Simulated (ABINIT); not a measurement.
The system is Cs.

```
Cs
1.0
     5.56631    0.00000    0.00000
    -2.78315    4.82056    0.00000
     0.00000    0.00000    9.25848
Cs
2
Cartesian
  2.7832 1.6069 6.9439
  0.0000 3.2137 2.3146
```

This isn't the form of Cs at room conditions, which is bcc.

| Property | Result |
| --- | --- |
| Program | ABINIT 10.8.3 (patched build) |
| Task | single point |
| Functional | PBE |
| Potentials or basis | JTH PAW PBE v2.0 |
| Cutoff | 544 eV |
| k mesh | 6 × 6 × 3 |
| Occupations | fermi-dirac, width 0.05 eV |
| Spin | no spin polarisation |

On this cell: pressure -0.2 GPa; largest force under 0.003 eV/Å; band gap on the k mesh none (metal or under the smearing width).

The same run follows on a disturbed copy (atoms moved at random, drawn with an rms of 0.05 Å):

```
Cs
1.0
     5.56631    0.00000    0.00000
    -2.78315    4.82056    0.00000
     0.00000    0.00000    9.25848
Cs
2
Cartesian
  2.7559 1.5896 6.9259
  0.0138 3.2730 2.2958
```

Question: What changes?

Answer: The energy (extrapolated to zero smearing) moves by +0.1 meV/atom; pressure -0.2 GPa; largest force 0.004 eV/Å; band gap on the k mesh none (metal or under the smearing width).

Forces in eV/Å, atoms in the order of the input:
```
Cs   0.002  0.004  0.000
Cs  -0.002 -0.004  0.000
```

Stress tensor (GPa, compression positive):
```
-0.18  0.00  0.00
 0.00 -0.17  0.00
 0.00  0.00 -0.25
```

Of two timed runs behind this (PBE single point; inputs of 2 atoms), the shorter took 50 s of wall time and the longer 3.7 min, on one thread of Intel Xeon at 2.7 GHz. Launch command: `abinit run.abi > log 2>&1`. The hosts were shared, so the times are rough.
